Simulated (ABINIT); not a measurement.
**YbS: single point with PBEsol**

Crystal: YbS.

```
CELL_PARAMETERS angstrom
0.00000 2.83850 2.83850
2.83850 0.00000 2.83850
2.83850 2.83850 0.00000
ATOMIC_POSITIONS crystal
Yb 0.50000 0.50000 0.50000
S 0.00000 0.00000 0.00000
```

```json
{
 "Program": "ABINIT 10.8.3 (patched build)",
 "Task": "single point",
 "Functional": "PBEsol",
 "Potentials or basis": "JTH PAW PBE v2.0",
 "Cutoff": "544 eV",
 "k mesh": "8 × 8 × 8",
 "Occupations": "fermi-dirac, width 0.05 eV",
 "Spin": "collinear spin, ferromagnetic start",
 "Starting moments": "[1.0, 0.0] μB",
 "Fine-grid cutoff": "1088.46 eV"
}
```

| Quantity | Value |
| --- | --- |
| Pressure | -5.9 GPa |
| Band gap on the k mesh | none (metal or under the smearing width) |
| Net moment | 0.00 μB per cell |
| Valence electrons inside the program's atomic spheres | Yb 21.83; S 3.59 |

Levels at points of the mesh, in eV from the Fermi level:
Spin up:
```csv
k point,band 12,band 13,band 14,band 15,band 16,band 17,band 18,band 19
"(0.00, 0.00, 0.00)",-0.29,-0.03,-0.03,-0.03,0.78,1.43,1.43,1.43
"(0.50, 0.00, 0.00)",-0.34,-0.34,-0.30,-0.28,2.87,4.01,4.52,4.52
"(0.50, 0.50, 0.00)",-0.34,-0.34,-0.30,-0.16,-0.16,2.46,3.65,5.49
```
Spin down:
```tsv
k point	band 12	band 13	band 14	band 15	band 16	band 17	band 18	band 19
(0.00, 0.00, 0.00)	-0.29	-0.03	-0.03	-0.03	0.78	1.43	1.43	1.43
(0.50, 0.00, 0.00)	-0.34	-0.34	-0.30	-0.28	2.87	4.01	4.52	4.52
(0.50, 0.50, 0.00)	-0.34	-0.34	-0.30	-0.16	-0.16	2.46	3.65	5.49
```

It took 35 s on 4 MPI ranks on AMD EPYC 9R45 96-Core Processor (Zen 5), on a shared host, peak memory 0.6 GiB a rank.

Caveat: small starting moments can end in a higher magnetic state in this program; the PAW data sets were made with another functional, which shifts forces and pressure a little; spin-orbit coupling is left out, which moves the levels of the heavy elements; without U or exact exchange the f levels are misplaced, which can close gaps and shift moments and volumes. With open d or f shells a metallic result of PBEsol can be an artefact of self-interaction; +U or a hybrid may open a gap.
